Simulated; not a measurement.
Input and command of a calculation (plane waves; scalar-relativistic PAW potentials unless the input names others):

```yaml
crystal:
  lattice:
    - [2.1338895747, -6.0406895329, -0.0010049088]
    - [2.1710789, 6.05396854, 0.0009280823]
    - [-7.92022e-05, 0.0007115463, 4.4464322702]
  atoms:
    - { symbol: In, position: [0.3950669684, 0.6132719936, 0.7493592364] }
    - { symbol: In, position: [0.6051968632, 0.3867579253, 0.2496621574] }
    - { symbol: Cl, position: [0.8461945003, 0.1546816577, 0.2504878012] }
    - { symbol: Cl, position: [0.1535416682, 0.8452884234, 0.750490805] }
basis:
  ecutwfc: 420
kpoints:
  mp_grid: { grid: [6, 6, 6] }
hamiltonian:
  xc: pbe
  dispersion: d3bj
  pseudopotentials: { kind: nc }
scf:
  occupations: { method: gaussian, width: 0.05 }
  max_iter: 60
output:
  forces: true
  eigenvalues: true
  stress: true
magnetization:
  spin_polarized: true
  spin_orbit: true
```

```bash
dft run input.yaml --threads 1 --pin off --max-ram 2560MiB --backend cpu --events-out ev --progress --plain --runs-dir out
```

Q: What is wrong with this input?

A: The program refuses it, because of spin-orbit coupling on scalar files and without noncollinear: true (magnetization: not typed → {"spin_polarized": true, "spin_orbit": true}; hamiltonian.pseudopotentials: not typed → {"kind": "nc"}). Without those keys it is accepted.

Abridged log:
```
Error: 2 input errors — fix all and re-run
  1. inconsistent input (magnetization.spin_orbit, magnetization.noncollinear): true requires noncollinear: true — spin–orbit coupling acts on 2-spinor wavefunctions; set both flags
  2. inconsistent input (magnetization.spin_orbit, hamiltonian.pseudopotentials.kind): true requires a fully-relativistic hamiltonian.pseudopotentials.kind (nc_fr or paw_fr), or kind: all_electron without datasets and paw, which then solves Dirac's equation on LAPW. paw_fr resolves this project's PAW files (source: dft) by j as it reads them
```